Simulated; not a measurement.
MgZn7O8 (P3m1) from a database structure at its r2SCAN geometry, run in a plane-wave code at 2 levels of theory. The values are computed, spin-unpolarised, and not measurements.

The r2SCAN input:
```yaml
crystal:
  lattice:
    - [6.4775792292, 0.0, 0.0]
    - [-3.2387896146, 5.6097481675, 0.0]
    - [0.0, 0.0, 5.199333255]
  atoms:
    - { symbol: Mg, position: [0.6666666667, 0.3333333333, 0.4998558974] }
    - { symbol: Zn, position: [0.1659410471, 0.3318820941, 0.4978357578] }
    - { symbol: Zn, position: [0.8334650989, 0.1665349011, 0.0003496113] }
    - { symbol: Zn, position: [0.3330698022, 0.1665349011, 0.0003496113] }
    - { symbol: Zn, position: [0.6681179059, 0.8340589529, 0.4978357578] }
    - { symbol: Zn, position: [0.1659410471, 0.8340589529, 0.4978357578] }
    - { symbol: Zn, position: [0.8334650989, 0.6669301978, 0.0003496113] }
    - { symbol: Zn, position: [0.3333333333, 0.6666666667, 0.9986287301] }
    - { symbol: O, position: [0.6666666667, 0.3333333333, 0.8790236774] }
    - { symbol: O, position: [0.3333333333, 0.6666666667, 0.3797476502] }
    - { symbol: O, position: [0.6668307475, 0.8334153738, 0.8793785094] }
    - { symbol: O, position: [0.1665846262, 0.8334153738, 0.8793785094] }
    - { symbol: O, position: [0.1665846262, 0.3331692525, 0.8793785094] }
    - { symbol: O, position: [0.8324795462, 0.1675204538, 0.3806855831] }
    - { symbol: O, position: [0.3350409076, 0.1675204538, 0.3806855831] }
    - { symbol: O, position: [0.8324795462, 0.6649590924, 0.3806855831] }
kpoints:
  mp_grid: { grid: [6, 6, 6] }
  band_path:
    path:
      - [0.0, 0.0, 0.0]
      - [0.5, 0.0, 0.0]
      - [0.3333333333, 0.3333333333, 0.0]
      - [0.0, 0.0, 0.5]
      - [0.5, 0.0, 0.5]
      - [0.3333333333, 0.3333333333, 0.5]
    npoints: 1
hamiltonian:
  xc: r2scan
scf:
  occupations: { method: fixed }
  n_extra_bands: 8
output:
  forces: true
  stress: true
  eigenvalues: true
  write_density: true
  write_potential: true
  elf: true
  volumetric_format: npy
```

Main results, then, where recorded, the levels near the gap in eV from the Fermi energy (columns number the bands from 0), one row a point of the path (Γ, M, K, A, L, H):
```
Crystal: 16 atoms, lattice volume = 188.931 Å³
Symmetry: 6 space group operations
Space group: P3m1 (ITA 156)
```
```
Basis set: ecut = 500 eV, 4789 PW (Γ)
Bands: 79, of which v1, the nominal top of the filled ones, is band 71 counted from 1 (70 counted from 0)
k-points: 34 of 216 (time reversal used)
Free energy (F): -29762.626088 eV
Fermi energy:    6.707637 eV
--- Forces (eV/Å), atoms counted from 1 ---
  atom   1  Mg      0.00000      0.00000    -0.00083
  atom   2  Zn      0.00000    -0.00084      0.00049
  atom   3  Zn      0.00011    -0.00006      0.00169
  atom   4  Zn    -0.00011    -0.00006      0.00169
  atom   5  Zn      0.00073      0.00042      0.00049
  atom   6  Zn    -0.00073      0.00042      0.00049
  atom   7  Zn      0.00000      0.00013      0.00169
  atom   8  Zn      0.00000      0.00000      0.00084
  atom   9  O       0.00000      0.00000      0.00092
  atom  10  O       0.00000      0.00000    -0.00043
  atom  11  O      0.00000     0.00000    -0.00118
  atom  12  O       0.00000     0.00000    -0.00118
  atom  13  O       0.00000      0.00000    -0.00118
  atom  14  O       0.00087    -0.00050    -0.00099
  atom  15  O     -0.00087    -0.00050    -0.00099
  atom  16  O       0.00000      0.00101    -0.00099
--- Stress (GPa, compression-positive) ---
        0.004899       0.000000       0.000000
        0.000000       0.004899       0.000000
        0.000000       0.000000       0.000178
  P = ⅓ Tr σ = 0.0033 GPa (0.033 kbar)
```
```tsv
band_67	band_68	band_69	band_70	band_71	band_72	band_73
-0.732	-0.102	0.000	0.000	1.542	6.106	6.580
-0.595	-0.508	-0.415	-0.289	3.879	4.073	6.637
-0.732	-0.542	-0.535	-0.518	4.467	4.475	4.777
-0.499	-0.499	-0.276	-0.276	4.088	4.299	6.367
-1.082	-0.861	-0.832	-0.774	5.411	5.455	5.509
-1.116	-1.096	-1.052	-1.015	5.812	5.822	5.838
```

r2SCAN gives a direct gap of 1.54 eV at Γ.

Q: Another run on the same cell gave
```
Basis set: ecut = 420 eV, 3689 PW (Γ)
Bands: 79, of which v1, the nominal top of the filled ones, is band 71 counted from 1 (70 counted from 0)
k-points: 24 of 144 (time reversal used)
hybrid outer 1: dexx = +9.926e-2 eV, tail = 4.00e-4 eV
hybrid outer 2: dexx = +6.265e-6 eV, tail = 1.18e-7 eV, Δε = 4.81e-3 eV, ΔF = 2.95e-3 eV/Å
hybrid outer 3: dexx = +1.993e-9 eV, tail = 3.65e-9 eV, Δε = 9.79e-5 eV, ΔF = 1.03e-4 eV/Å
Free energy (F): -29701.150473 eV
Fermi energy:    5.786805 eV
--- Forces (eV/Å), atoms counted from 1 ---
  atom   1  Mg      0.00000      0.00000    -0.00583
  atom   2  Zn      0.00000      0.01192      0.00117
  atom   3  Zn    -0.00786      0.00454    -0.01330
  atom   4  Zn      0.00786      0.00454    -0.01330
  atom   5  Zn    -0.01032    -0.00596      0.00117
  atom   6  Zn      0.01032    -0.00596      0.00117
  atom   7  Zn      0.00000    -0.00908    -0.01330
  atom   8  Zn      0.00000      0.00000    -0.00717
  atom   9  O       0.00000      0.00000    -0.04360
  atom  10  O       0.00000      0.00000      0.00759
  atom  11  O       0.00057      0.00033      0.00628
  atom  12  O     -0.00057      0.00033      0.00628
  atom  13  O       0.00000    -0.00066      0.00628
  atom  14  O     -0.04577      0.02643      0.02222
  atom  15  O       0.04577      0.02643      0.02222
  atom  16  O       0.00000    -0.05286      0.02222
--- Stress (GPa, compression-positive) ---
        1.502022       0.000000       0.000000
        0.000000       1.502022       0.000000
        0.000000       0.000000       1.306623
  P = ⅓ Tr σ = 1.4369 GPa (14.369 kbar)
```
```tsv
band_67	band_68	band_69	band_70	band_71	band_72	band_73
-0.750	-0.083	0.000	0.000	2.818	7.494	7.996
-0.607	-0.524	-0.424	-0.302	5.206	5.383	8.074
-0.764	-0.585	-0.556	-0.543	5.818	5.834	6.101
-0.518	-0.518	-0.294	-0.294	5.433	5.628	7.656
-1.123	-0.900	-0.882	-0.818	6.787	6.831	6.888
-1.173	-1.138	-1.103	-1.069	7.193	7.207	7.220
```
Which level of theory gave it?

A: It is HSE06, judged by the exchange loop and the size of the gap (a near hybrid could fit too), on 6×6×4; the blocks that differ from the first input, but for the band path:
```yaml
kpoints:
  mp_grid: { grid: [6, 6, 4] }
hamiltonian:
  xc: hse06
```
The HSE06 gap is direct at Γ: 2.82 eV. The mean pressure at these positions is +1.4 GPa, compression counted positive. (The program warns that its thresholds are loose for a hybrid's stress.)

Small level splittings and stresses of the hybrids carry the error of their coarser meshes.

Totals of different functionals can't be compared.

Time and hardware: 5 timed runs behind this (inputs of 16 atoms) took 12 s to 4.8 min of wall time each (median 16 s), on one NVIDIA H100 GPU, with 2 threads of AMD EPYC 7R13 (Zen 3). Of these: r2SCAN single point, 12 s; r2SCAN relaxation, 15 s; HSE06 single point, 4.8 min. This isn't a like-for-like benchmark. The hosts were shared, and the program was a development build.
